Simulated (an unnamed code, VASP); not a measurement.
Two plane-wave programs on BP

Contents of INCAR:

```
SYSTEM = BP
  PREC = Accurate
  ENCUT = 520
  EDIFF = 1E-8
  ISMEAR = 0
  SIGMA = 0.01
  LREAL = .FALSE.
  LASPH = .TRUE.
  NELM = 100
  ALGO = Normal
  ISIF = 2
  LWAVE = .FALSE.
  LCHARG = .FALSE.
  GGA = PS
  LEFG = .TRUE.
  NBANDS = 16
```

File KPOINTS:

```
regular mesh
0
G
  12 12 6
  0 0 0
```

File POSCAR:

```
BP
1.0
    3.1792999980      0.0000000000      0.0000000000
   -1.5896499990      2.7533545645      0.0000000000
    0.0000000000      0.0000000000      5.2744374090
B P
2 2
Direct
    0.6666666667      0.3333333333      0.5004522514
    0.3333333333      0.6666666667      0.0004522514
    0.6666666667      0.3333333333      0.8745477486
    0.3333333333      0.6666666667      0.3745477486
```

Input for the unnamed code:

```yaml
crystal:
  lattice:
    - [3.179299998, 0.0, 0.0]
    - [-1.589649999, 2.7533545645, 0.0]
    - [0.0, 0.0, 5.274437409]
  atoms:
    - { symbol: B, position: [0.6666666667, 0.3333333333, 0.5004522514] }
    - { symbol: B, position: [0.3333333333, 0.6666666667, 0.0004522514] }
    - { symbol: P, position: [0.6666666667, 0.3333333333, 0.8745477486] }
    - { symbol: P, position: [0.3333333333, 0.6666666667, 0.3745477486] }
basis:
  ecutwfc: 420
kpoints:
  mp_grid: { grid: [12, 12, 6] }
hamiltonian:
  xc: pbesol
scf:
  occupations: { method: fixed }
output:
  forces: true
  stress: true
  eigenvalues: true
  efg: {}
  polarization: {}
checkpoint:
  read: start.run
  write: ck
  compress: false
  write_wavefunctions: false
  write_every: 100000
```

Alike in both runs: task electric field gradients; functional PBEsol; k mesh 12 × 12 × 6; no spin polarisation.

```csv
,VASP,unnamed code
version,VASP 6.6.1,unnamed code
potentials or method,"VASP PAW PBE potentials, release 64 (B, P)","scalar-relativistic, plane waves, PAW"
plane-wave cutoff (eV),520,420
occupations,"gaussian, width 0.01 eV",fixed
valence electrons in the cell,16,16
```

|  | VASP | unnamed code | unnamed code less VASP |
| --- | --- | --- | --- |
| gap on the k mesh at the Fermi level (eV) | 0.82 | 0.83 | +0.008 |
| least direct gap on the mesh (eV) | 2.68 | 2.69 | +0.007 |
| pressure (GPa) | 0.1 | 0.0 | -0.10 |
| Vzz of the field gradient on the site that differs most (V/Å²) | 5.5 | 5.4 | -0.11 |

Caveats: the PAW data sets were made with another functional, which shifts forces and pressure a little (VASP). A k mesh can miss the band edges.

Run times:

- unnamed code: 17 s of wall time on 1 thread of an AMD EPYC 7R43 (Zen 3), started by `dft run input.yaml --threads 1 --pin off --max-ram 2560MiB --backend cpu --events-out ev --progress --plain --runs-dir out`.

Each time is that of a single run on a host shared with other jobs, which can slow it. A run may also have computed things that aren't shown. The unnamed code was a development build.
